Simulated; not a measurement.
(100) slab cut from the bulk of V2O5, C2/m (No. 12); the slab's formula is V2O5:

```yaml
crystal:
  lattice:
    - [2.87915, 0.00000, 0.00000]
    - [0.00000, 5.20720, 0.00000]
    - [0.00000, 0.00000, 24.76700]
  atoms:
    - { symbol: O, position: [0.50000, 0.13905, 0.30282] }
    - { symbol: V, position: [0.00000, 0.33582, 0.31448] }
    - { symbol: O, position: [0.50000, 0.59920, 0.33642] }
    - { symbol: O, position: [0.00000, 0.31121, 0.38857] }
    - { symbol: V, position: [0.50000, 0.57459, 0.41051] }
    - { symbol: O, position: [0.00000, 0.77136, 0.42216] }
    - { symbol: O, position: [0.50000, 0.41041, 0.47405] }
    - { symbol: O, position: [0.00000, 0.04946, 0.52595] }
    - { symbol: V, position: [0.50000, 0.24623, 0.53760] }
    - { symbol: O, position: [0.00000, 0.50961, 0.55954] }
    - { symbol: O, position: [0.50000, 0.22162, 0.61169] }
    - { symbol: V, position: [0.00000, 0.48500, 0.63363] }
    - { symbol: O, position: [0.50000, 0.68177, 0.64529] }
    - { symbol: O, position: [0.00000, 0.32082, 0.69718] }
```

Level of theory: DFT PBE+D3(BJ), scalar-relativistic, plane waves, PAW. Cutoff 420 eV; k points 9×5×1 on the computed 14-atom cell (Γ-centred); Gaussian smearing, width 0.05 eV; no spin polarisation. A dipole correction removes the field between periodic images along c.

Problem. What forces act on the atoms?

Solution.
```json
{"atom": "O1", "Fx (eV/Å)": "0.000", "Fy (eV/Å)": "0.279", "Fz (eV/Å)": "-1.268"}
{"atom": "V2", "Fx (eV/Å)": "0.000", "Fy (eV/Å)": "0.636", "Fz (eV/Å)": "3.936"}
{"atom": "O3", "Fx (eV/Å)": "0.000", "Fy (eV/Å)": "-0.333", "Fz (eV/Å)": "-2.763"}
{"atom": "O4", "Fx (eV/Å)": "0.000", "Fy (eV/Å)": "-0.721", "Fz (eV/Å)": "-1.127"}
{"atom": "V5", "Fx (eV/Å)": "0.000", "Fy (eV/Å)": "-0.332", "Fz (eV/Å)": "2.499"}
{"atom": "O6", "Fx (eV/Å)": "0.000", "Fy (eV/Å)": "-0.088", "Fz (eV/Å)": "-0.280"}
{"atom": "O7", "Fx (eV/Å)": "0.000", "Fy (eV/Å)": "1.134", "Fz (eV/Å)": "-1.979"}
{"atom": "O8", "Fx (eV/Å)": "0.000", "Fy (eV/Å)": "-0.077", "Fz (eV/Å)": "-0.291"}
{"atom": "V9", "Fx (eV/Å)": "0.000", "Fy (eV/Å)": "-0.458", "Fz (eV/Å)": "2.083"}
{"atom": "O10", "Fx (eV/Å)": "0.000", "Fy (eV/Å)": "-0.246", "Fz (eV/Å)": "-1.485"}
{"atom": "O11", "Fx (eV/Å)": "0.000", "Fy (eV/Å)": "-0.194", "Fz (eV/Å)": "-0.972"}
{"atom": "V12", "Fx (eV/Å)": "0.000", "Fy (eV/Å)": "-0.601", "Fz (eV/Å)": "3.540"}
{"atom": "O13", "Fx (eV/Å)": "0.000", "Fy (eV/Å)": "0.141", "Fz (eV/Å)": "-0.057"}
{"atom": "O14", "Fx (eV/Å)": "0.000", "Fy (eV/Å)": "0.859", "Fz (eV/Å)": "-1.836"}
```

Spin polarisation was left out, and a magnetic state may lie lower.

The reference crystal is a form of V2O5, which isn't its usual structure.

Cost: 1 run of about 1.7 core-minutes, on Intel Xeon Processor @ 2.70GHz (shared hosts).